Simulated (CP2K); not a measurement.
The system is KNbO3.

```
Nb K O
1.0
     4.02918    0.00000    0.00000
     0.00000    4.02918    0.00000
     0.00000    0.00000    4.02918
Nb K O
1 1 3
Cartesian
  2.0146 2.0146 2.0146
  0.0000 0.0000 0.0000
  2.0146 2.0146 0.0000
  2.0146 0.0000 2.0146
  0.0000 2.0146 2.0146
```

Measurements of this composition are mostly on another form, of space group No. 38.

Base run:

* Program: CP2K 2026.2
* Functional: revPBE
* Potentials or basis: POTENTIAL_UZH Nb GTH-PBE-q13, K GTH-PBE-q9, O GTH-PBE-q6; DZVP-MOLOPT-PBE-GTH basis
* Density cutoff: 11565 eV
* k mesh: 7 × 7 × 7
* Occupations: fermi-dirac, width 0.05 eV
* Spin: no spin polarisation

Its results: band gap on the k mesh 1.51 eV, indirect (least direct gap 2.15 eV); pressure 4.1 GPa.

Q: The run is repeated on the same cell with these changes: functional from revPBE to optB88-vdW. What comes out?

A: Band gap on the k mesh 1.50 eV, indirect (least direct gap 2.14 eV); pressure 0.0 GPa.

Caveats: the potentials were made for another functional, which shifts forces and pressure; an odd mesh through Γ misses points on the zone boundary, where band edges often lie; the basis of atomic orbitals isn't converged, which shifts pressures, moduli and gaps.

Wall-clock times with 5 atoms in the input: revPBE single point, 2.5 min; optB88-vdW single point, 3.3 min. They ran on one thread of Arm Neoverse N1. Launch command: `OMP_NUM_THREADS=1 cp2k.psmp -i knbo3_scf.inp -o knbo3_scf.out`. The times give a sense of scale, and aren't a controlled comparison. The hosts were shared with other jobs, which can slow a run.
